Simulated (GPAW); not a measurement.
Crystal: BeSe.

```
Se Be
1.0
     0.00000    2.53500    2.53500
     2.53500    0.00000    2.53500
     2.53500    2.53500    0.00000
Se Be
1 1
Direct
  0.75000 0.75000 0.75000
  0.00000 0.00000 0.00000
```

Base run:

```yaml
Program: GPAW 26.7.0
Functional: PBEsol
Potentials_or_basis: PAW data sets generated in the run's folder for this functional
Cutoff: 800 eV
Basis: pw
k_mesh: 9 × 9 × 9
Occupations: fermi-dirac, width 0.05 eV
Spin: spin-orbit coupling, no magnetisation
```

Its results: band gap on the k mesh 2.32 eV, indirect (least direct gap 4.40 eV); pressure 3.0 GPa.

Q: The run is repeated on the same cell with these changes: spin from spin-orbit coupling, no magnetisation to no spin polarisation. What comes out?

A: Band gap on the k mesh 2.47 eV, indirect (least direct gap 4.56 eV); pressure 3.0 GPa.

Spin-orbit coupling splits the band edges, which narrows the gap.

Caveats: the mesh misses the band edges, which the band path finds closer together; spin-orbit coupling was added after a scalar SCF, so levels and gaps hold it while energy, forces, pressure and moments don't (some runs); this program's spin-orbit splittings come out too wide for heavy elements (some runs).

Of two timed runs behind this (PBEsol band structure; inputs of 2 atoms), the shorter took 33 s of wall time and the longer 34 s, on one thread of Arm Neoverse V1. The hosts were shared with other jobs.
